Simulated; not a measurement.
A plane-wave DFT run (scalar-relativistic PAW potentials unless the input names others): input and command.

```yaml
crystal:
  lattice:
    - [2.6728587958, 0.0, 0.0]
    - [0.0, 2.6728587958, 0.0]
    - [0.0, 0.0, 24.6699897391]
  atoms:
    - { symbol: Rh, position: [0.5, 0.5, 0.3445481774] }
    - { symbol: Rh, position: [0.0, 0.0, 0.4211593394] }
    - { symbol: Rh, position: [0.5, 0.5, 0.4979727067] }
    - { symbol: Rh, position: [0.0, 0.0, 0.5715952313] }
    - { symbol: "N", position: [0.5, 0.5, 0.6868882923] }
basis:
  ecutwfc: 420
kpoints:
  Mp_grid: { grid: [11, 11, 1] }
hamiltonian:
  xc: pbesol
scf:
  occupations: { method: gaussian, width: 0.1 }
  max_iter: 80
output:
  forces: true
  eigenvalues: true
  stress: true
efield:
  axis: 3
  dipole_correction: true
  ramp_width: 0.04
```

```bash
dft run input.yaml --threads 2 --pin off --max-ram 5120MiB --backend cpu --events-out ev --progress --plain --runs-dir out
```

**Question.** Will this input run?

**Answer.** The program refuses it, because of a misspelt key (the key kpoints.mp_grid typed as Mp_grid). With the key spelt rightly it is accepted.

Abridged log:
```
Error: YAML parse error: error: line 15 column 3: unknown field `Mp_grid`, expected one of mp_grid, list, band_path, initial_grid, further_shifts
  --> <input>:15:3
   |
13 |   ecutwfc: 420
14 | kpoints:
15 |   Mp_grid: { grid: [11, 11, 1] }
   |   ^ unknown field `Mp_grid`, expected one of mp_grid, list, band_path, initial_grid, further_shifts
16 | hamiltonian:
17 |   xc: pbesol
   |
```